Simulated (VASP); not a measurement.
# InP (P6_3mc) in VASP: notebook, part 2 of 2

VASP 6.6.1.

## Step 3: Relaxation of cell and atoms, r2SCAN+rVV10

INCAR reads:

```
SYSTEM = InP
ALGO     = Normal         ! electronic algorithm
BPARAM   = 11.95        
CPARAM   = 0.0093       
EDIFF    = 1E-7           ! SCF threshold, eV
EDIFFG   = -0.005         ! ionic threshold
ENCUT    = 600            ! plane-wave cutoff, eV
IBRION   = 2              ! ionic algorithm
ISIF     = 3              ! what is computed and relaxed
ISMEAR   = 0              ! smearing method
IVDW_NL  = 2            
LASPH    = .TRUE.         ! aspherical terms in the spheres
LCHARG   = .FALSE.        ! write CHGCAR
LMIXTAU  = .TRUE.       
LREAL    = .FALSE.        ! projectors in reciprocal space
LUSE_VDW = .TRUE.       
LWAVE    = .FALSE.        ! write WAVECAR
METAGGA  = R2SCAN         ! meta-GGA
NELM     = 80             ! most SCF steps
NSW      = 90             ! ionic steps
PREC     = Accurate       ! precision mode
SIGMA    = 0.02           ! smearing width, eV
```

KPOINTS reads:

```
k-points
0
G
  12 12 6
  0 0 0
```

POSCAR reads:

```
InP
1.0
    4.1681106500      0.0000000000      0.0000000000
   -2.0840553300      3.6096897100      0.0000000000
    0.0000000000      0.0000000000      6.8399900700
In P
2 2
Direct
    0.6666666700      0.3333333300      0.5001962500
    0.3333333300      0.6666666700      0.0001962500
    0.6666666700      0.3333333300      0.8748047500
    0.3333333300      0.6666666700      0.3748047500
```

Potentials or basis: VASP PAW PBE potentials, release 64 (In_d, P).

Launch:

```sh
$ cat potpaw_PBE.64/In_d/POTCAR potpaw_PBE.64/P/POTCAR > POTCAR
$ mpirun -np 1 vasp_std > vasp.out
```

OUTCAR:

```text
SYSTEM = InP
   BPARAM = 11.95
   EDIFF = 1E-7
   EDIFFG = -0.005
   ENCUT = 600
   IBRION = 2
   ISIF = 3
   ISMEAR = 0
   IVDW_NL = 2
   LASPH = .TRUE.
   LREAL = .FALSE.
   METAGGA = R2SCAN
   NELM = 80
   NSW = 90
   PREC = Accurate

 ion  position               nearest neighbor table
   1  0.667  0.333  0.500-   4 2.55   4 2.55   4 2.55   3 2.56
   2  0.333  0.667  0.000-   3 2.55   3 2.55   3 2.55   4 2.56
   3  0.667  0.333  0.875-   2 2.55   2 2.55   2 2.55   1 2.56
   4  0.333  0.667  0.375-   1 2.55   1 2.55   1 2.55   2 2.56

  LATTYP: Found a hexagonal cell.
 ALAT       =     4.1681106500
 C/A-ratio  =     1.6410289084

  Lattice vectors:

 A1 = (   4.1681106500,   0.0000000000,   0.0000000000)
 A2 = (  -2.0840553300,   3.6096897100,   0.0000000000)
 A3 = (   0.0000000000,   0.0000000000,   6.8399900700)

Analysis of symmetry for initial positions (statically):
=====================================================================
 Subroutine PRICEL returns:
 Original cell was already a primitive cell.

 Routine SETGRP: Setting up the symmetry group for a
[... 185 lines left out ...]
  --------------------------------------------------------------------------------------
  -------------------------------------------------------------------------------------
  Total       -0.4379839     -0.4379839     -0.3791474      0.0000000      0.0000000      0.0000000
  in kB       -6.8187401     -6.8187401     -5.9027454      0.0000000      0.0000000      0.0000000
  external PRESSURE =      -6.5134085 kB  Pullay stress =       0.0000000 kB
[... 139 lines left out ...]
--------------------------------------- Ionic step        5  -------------------------------------------

 number of electron      35.9999991 magnetization

 Free energy of the ion-electron system (eV)
  ---------------------------------------------------
  ext. energy  EPLUGINS =         0.00000000
  ---------------------------------------------------
  free energy    TOTEN  =       -63.60743120 eV

  energy without entropy =      -63.60743120  energy(sigma->0) =      -63.60743120

 E-fermi :   5.0236     XC(G=0):  -9.8783

 val. band max:        4.9088110844   @ k =   0.0000   0.0000   0.0000
 cond. band min:       6.0442006559   @ k =   0.0000   0.0000   0.0000
 fundamental gap:      1.1353895714
 Fermi energy:         5.0235619082

 k-point     1 :       0.0000    0.0000    0.0000
  band No.  band energies     occupation
      1      -9.8835      2.00000
      2      -9.7518      2.00000
      3      -9.7447      2.00000
      4      -9.7447      2.00000
      5      -9.7196      2.00000
      6      -9.7196      2.00000
[... 589 lines left out ...]
     21       9.1865      0.00000
     22       9.9271      0.00000

 [... further k-points ...]

------------------------ aborting loop because EDIFF is reached ----------------------------------------

  FORCE on cell =-STRESS in cart. coord.  units (eV):
  Direction    XX          YY          ZZ          XY          YZ          ZX
  --------------------------------------------------------------------------------------
  -------------------------------------------------------------------------------------
  Total       -0.0098068     -0.0098068      0.0088779      0.0000000      0.0000000      0.0000000
  in kB       -0.1541083     -0.1541083      0.1395122      0.0000000      0.0000000      0.0000000
  external PRESSURE =      -0.0562348 kB  Pullay stress =       0.0000000 kB
[... 19 lines left out ...]
  FREE ENERGIE OF THE ION-ELECTRON SYSTEM (eV)
  ---------------------------------------------------
  free  energy   TOTEN  =       -63.6074312030 eV

  energy  without entropy=      -63.6074312030  energy(sigma->0) =      -63.60743120

 reached required accuracy - stopping structural energy minimisation
```

Run time: 68 min. Hardware: 1 thread of AMD EPYC 7R13 (Zen 3), shared host; peak memory 0.64 GiB.

Results:

- Free energy: -63.6074 eV
- Relaxed volume: 25.49 Å³/atom
- Relaxed cell: a = 4.154 Å, b = 4.154 Å, c = 6.822 Å, α = 90.00°, β = 90.00°, γ = 120.00°
- Space group after relaxing (to 0.05 Å): P6_3mc (No. 186)
- Energy gained by relaxing: 0.5 meV/atom
- Ionic steps: 5
- Pressure after relaxing: 0.0 GPa
- Largest force after relaxing: 0.005 eV/Å
- Band gap on the k mesh: 1.14 eV, direct

Forces on the atoms (eV/Å):
```
In   0.000  0.000  0.005
In   0.000  0.000  0.005
P    0.000  0.000 -0.005
P    0.000  0.000 -0.005
```

Step by step:
| step | energy change (eV) | largest force (eV/Å) | pressure (GPa) | volume (Å³) |
| --- | --- | --- | --- | --- |
| 1 | 0.0000 | 0.0019 | -0.65 | 102.91 |
| 2 | -0.0013 | 0.0110 | 0.41 | 101.36 |
| 3 | -0.0020 | 0.0075 | 0.00 | 101.94 |
| 4 | -0.0020 | 0.0074 | -0.01 | 101.96 |
| 5 | -0.0020 | 0.0047 | -0.01 | 101.96 |

Final structure:
```
CELL_PARAMETERS angstrom
4.15420 0.00000 0.00000
-2.07710 3.59765 0.00000
0.00000 0.00000 6.82187
ATOMIC_POSITIONS crystal
In 0.66667 0.33333 0.50025
In 0.33333 0.66667 0.00025
P 0.66667 0.33333 0.87475
P 0.33333 0.66667 0.37475
```

Levels at points of the mesh, in eV from the valence-band top:
| k point | band 16 | band 17 | band 18 | band 19 | band 20 | band 21 |
| --- | --- | --- | --- | --- | --- | --- |
| (0.00, 0.00, 0.00) | -0.11 | 0.00 | 0.00 | 1.14 | 1.56 | 4.27 |
| (0.50, 0.00, 0.00) | -2.41 | -2.01 | -1.03 | 2.07 | 2.89 | 3.87 |
| (0.00, 0.00, 0.50) | -0.58 | -0.58 | -0.58 | 2.16 | 2.16 | 4.89 |
| (0.50, 0.00, 0.50) | -1.87 | -1.81 | -1.81 | 2.02 | 2.02 | 3.59 |

Caveat: the PAW data sets were made with another functional, which shifts forces and pressure a little; spin-orbit coupling is left out, which moves the levels of the heavy elements. r2SCAN opens gaps a little over a GGA but as a rule still falls short of measured ones.
